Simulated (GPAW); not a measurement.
Crystal: NbB2.

```
CELL_PARAMETERS angstrom
3.08600 0.00000 0.00000
-1.54300 2.67255 0.00000
0.00000 0.00000 3.30600
ATOMIC_POSITIONS crystal
Nb 0.00000 0.00000 0.00000
B 0.66667 0.33333 0.50000
B 0.33333 0.66667 0.50000
```

* Program: GPAW 26.7.0
* Task: relaxation of cell and atoms
* Functional: PBEsol
* Dispersion: D3(BJ)+ATM
* Potentials or basis: PAW data sets generated in the run's folder for this functional
* Cutoff: 800 eV
* Basis: pw
* k mesh: 7 × 7 × 6
* Occupations: fermi-dirac, width 0.05 eV
* Spin: no spin polarisation

At the start: pressure -6.2 GPa; volume 9.09 Å³/atom.

Question: Where does the relaxation end?

Answer: Over 6 steps the energy falls by 3.5 meV/atom and the volume is 8.91 Å³/atom (-2.0 %); space group P6/mmm (No. 191, to 0.05 Å).

Step by step:
```csv
step,energy change (eV),largest force (eV/Å),pressure (GPa),volume (Å³)
1,0.0000,0.0000,-6.19,27.27
2,-0.0045,0.0000,-4.72,27.13
3,-0.0103,0.0000,0.12,26.70
4,-0.0103,0.0000,0.03,26.71
5,-0.0104,0.0000,-0.18,26.73
6,-0.0104,0.0000,-0.12,26.72
```

Final structure:
```
Nb B
1.0
     3.06882    0.00000    0.00000
    -1.53441    2.65767    0.00000
     0.00000    0.00000    3.27615
Nb B
1 2
Direct
  0.00000 0.00000 0.00000
  0.66667 0.33333 0.50000
  0.33333 0.66667 0.50000
```

Caveat: the real-space grid changes only in steps as the cell moves; pairwise dispersion overbinds metals, which lowers pressure and volume.

The GPAW run behind this (3 atoms in its input) took 55 s (wall time) on one thread of Intel Xeon 6975P-C (Granite Rapids). The host was shared with other jobs, which can slow a run.
